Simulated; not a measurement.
Migration of Cu in ZrSeS

The calculation used an electronic-structure code, DFT PBE+D3(BJ), scalar-relativistic, plane waves, PAW. Settings: 420 eV cutoff, 3×3×3 k-mesh, Gaussian smearing of 0.02 eV, no spin polarisation.

Host crystal, relaxed:

```yaml
crystal:
  lattice:
    - [3.68565, 0.00000, 0.00000]
    - [-1.84282, 3.19186, 0.00000]
    - [0.00000, 0.00000, 5.88760]
  atoms:
    - { symbol: Zr, position: [0.66667, 0.33333, 0.01359] }
    - { symbol: Se, position: [0.33333, 0.66667, 0.73384] }
    - { symbol: S, position: [0.00000, 0.00000, 0.25257] }
```

In a supercell of 12 host sites with charge +1, interstitial Cu hops to an equivalent place, moving 3.69 Å between the relaxed ends. Climbing-image nudged elastic band at fixed cell with images 0 (start) to 6 (end), the path measured over all atoms, converged to 0.05 eV/Å; the order of the saddle wasn't checked, and the small cell leaves errors of about a tenth of an eV.

Supercell rows in host cell vectors: 0 -1 1; 0 -1 -1; 2 2 0. Cu was set at (0.625, 0.312, 0.500) of the host cell.

At the relaxed start Cu has 2 S at 2.49 Å, 2 Se at 2.55 Å, 1 S at 2.55 Å, 1 Se at 2.57 Å, 1 Zr at 2.98 Å, 1 Zr at 3.11 Å.

What barrier does the band give, and what surrounds the atom at the top?

0.41 eV at image 2, where Cu has 1 S at 2.14 Å, 1 Se at 2.26 Å, 1 Se at 2.27 Å, 1 Zr at 2.83 Å.

Cost: 1 run of about 36 core-minutes, on Arm Neoverse V2 (shared hosts).